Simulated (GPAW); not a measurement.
Write an ASE script for GPAW 26.7.0 that does the following.

- Task: relaxation of cell and atoms
- Functional: BLYP
- Potentials or basis: PAW data sets generated in the run's folder for this functional
- Cutoff: 600 eV
- Basis: pw
- k mesh: 9 × 9 × 7
- Occupations: fermi-dirac, width 0.05 eV
- Spin: no spin polarisation
- Eigensolver: davidson
- Maxiter: 150
- Optimizer: BFGS
- Fmax: 0.05 eV/Å
- Max steps: 60
- Convergence: density=1e-05 forces=0.0001

The structure of NbRh lies in POSCAR:

```
NbRh
1.0
    2.8420000000      0.0000000000      0.0000000000
    0.0000000000      2.8420000000      0.0000000000
    0.0000000000      0.0000000000      3.8090000000
Rh Nb
1 1
Direct
    0.5000000000      0.5000000000      0.5000000000
    0.0000000000      0.0000000000      0.0000000000
```

These files were run (other wordings do the same):

run.py

```python
from ase.filters import FrechetCellFilter
from ase.io import read, write
from ase.optimize import BFGS
from gpaw import GPAW, PW, setup_paths

setup_paths.insert(0, '.')

atoms = read('POSCAR')

calc = GPAW(mode=PW(600),
            xc='BLYP',
            kpts={'size': (9, 9, 7), 'gamma': True},
            occupations={'name': 'fermi-dirac', 'width': 0.05},
            nbands=27,
            convergence={'density': 1e-05, 'forces': 0.0001},
            eigensolver='davidson',
            maxiter=150,
            txt='gpaw.txt')
atoms.calc = calc
opt = BFGS(FrechetCellFilter(atoms), trajectory='relax.traj', logfile='-')
done = opt.run(fmax=0.05, steps=60)
calc.write('gs.gpw')
write('result.traj', atoms)
print('Converged:', done)
print('Cell:', atoms.cell.cellpar().round(4))
print('Volume:', round(atoms.get_volume(), 4))
print(atoms.get_scaled_positions().round(5))
```

Potentials or basis: PAW data sets generated in the run's folder for this functional, pw.

Run with:

```console
$ gpaw-setup -f BLYP Nb Rh
$ OMP_NUM_THREADS=1 python run.py
```

Results of the run:

* Relaxed volume: 16.55 Å³/atom
* Relaxed cell: a = 2.899 Å, b = 2.899 Å, c = 3.938 Å, α = 90.00°, β = 90.00°, γ = 90.00°
* Space group after relaxing (to 0.05 Å): P4/mmm (No. 123)
* Energy gained by relaxing: 57.8 meV/atom
* Ionic steps: 6
* Pressure after relaxing: -0.3 GPa
* Band gap on the k mesh: none (metal or under the smearing width)

Caveat: the real-space grid changes only in steps as the cell moves.

Wall time 2.5 min on 1 thread of Arm Neoverse V2 (shared host), peak memory 0.29 GiB.
